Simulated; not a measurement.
## Random displacements in CoPtO2

Method: DFT PBEsol, scalar-relativistic, plane waves, PAW. Cutoff 420 eV, Γ-centred 18×18×18 k-points, Gaussian smearing of 0.15 eV. Spin–orbit coupling is left out, which matters for the heavy elements here. No spin polarisation. A magnetic state may lie lower. Energies are free energies at this smearing, counted from the undisturbed cell; pressure is positive in compression.

The undisturbed cell (relaxed at this level; it needn't be the usual structure):

```yaml
crystal:
  lattice:
    - [1.40509, 0.81123, 5.89887]
    - [-1.40509, 0.81123, 5.89887]
    - [0.00000, -1.62246, 5.89887]
  atoms:
    - { symbol: Co, position: [0.50000, 0.50000, 0.50000] }
    - { symbol: Pt, position: [0.00000, 0.00000, 0.00000] }
    - { symbol: O, position: [0.88776, 0.88776, 0.88776] }
    - { symbol: O, position: [0.11224, 0.11224, 0.11224] }
```

After a displacement of all atoms with no net shift, the run gives ΔE = 35.6 meV/atom; stress (xx, yy, zz, yz, xz, xy; compression positive) (3.05, 0.05, 1.28, -2.31, 4.13, -2.76) GPa.

```csv
atom,Fx (eV/Å),Fy,Fz
Co1,-2.022,0.939,-1.406
Pt2,-0.305,0.082,0.670
O3,1.943,-0.943,0.610
O4,0.384,-0.078,0.126
```

Q: Which displacements (Å, in the unstrained cell) and strain were applied?

A:
| atom | ux | uy | uz |
| --- | --- | --- | --- |
| Co1 | 0.04 | -0.02 | 0.03 |
| Pt2 | 0.00 | 0.00 | -0.02 |
| O3 | -0.06 | 0.03 | -0.01 |
| O4 | 0.02 | -0.01 | 0.00 |
The cell is not strained.

Cost: 1 run of about 2.3 core-minutes, on Intel Xeon 6975P-C (Granite Rapids) (shared hosts).